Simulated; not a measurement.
# Response of LuHg to small distortions

```yaml
crystal:
  lattice:
    - [3.60700, 0.00000, 0.00000]
    - [0.00000, 3.60700, 0.00000]
    - [0.00000, 0.00000, 3.60700]
  atoms:
    - { symbol: Lu, position: [0.50000, 0.50000, 0.50000] }
    - { symbol: Hg, position: [0.00000, 0.00000, 0.00000] }
```

Atom numbers follow the list: Lu1, Hg2.

The cell is COD entry 1523433, as deposited and not checked against the literature; nothing was relaxed.

Spin–orbit coupling is left out, though it moves levels of the heavy atoms by tenths of an eV or more.

Method: DFT, PBE, all-electron LAPW, scalar-relativistic.

Settings: a Γ-centred 10×10×10 k mesh, Fermi–Dirac smearing of 0.05 eV, basis error target 0.25 meV/atom, no spin polarisation.

The unchanged cell is at 3.05 GPa.

In a metal, stresses and small energies carry noise from the k mesh.

x, y and z are the Cartesian axes of the cell as listed; fractional coordinates follow a strain, and an engineering shear is twice the off-diagonal strain component.

With z strained by -4 % at fixed volume: energy change +8 meV/atom; stress change (xx, yy, zz, yz, xz, xy) -0.85, -0.85, 1.57, 0.00, 0.00, 0.00 GPa, compression positive.

Problem. With this change (z strained by +1 % at fixed volume), what becomes of the energy and stress?

Solution. Energy change under 1 meV/atom; stress change (xx, yy, zz, yz, xz, xy) 0.23, 0.23, -0.47, 0.00, 0.00, 0.00 GPa, compression positive.

Problem. With this change (atom 2 (Hg) moved by (0.0289, 0.0289, 0.0289) Å), what becomes of the energy and stress and forces?

Solution. Energy change +2 meV/atom; stress change (xx, yy, zz, yz, xz, xy) 0.05, 0.05, 0.05, 0.04, 0.04, 0.04 GPa, compression positive; change of the force on Hg2 (-0.076, -0.076, -0.076) eV/Å.

Problem. What force constant does this one finite step give for Hg2 along its displacement (all its periodic images move with it)?

Solution. k = −ΔF·u/|u|² = 2.65 eV/Å², so the force pulls the atom back.

Cost: 4 timed runs behind this (inputs of 2 atoms) took 24 to 53 s of wall time each, on one thread of AMD EPYC 9R45 (Zen 5), where recorded. Launch command: `dft run input.yaml --threads 1 --pin off --max-ram 2048MiB --backend cpu --events-out ev --progress --plain --runs-dir out`. Some hosts were shared, and the program was a development build.
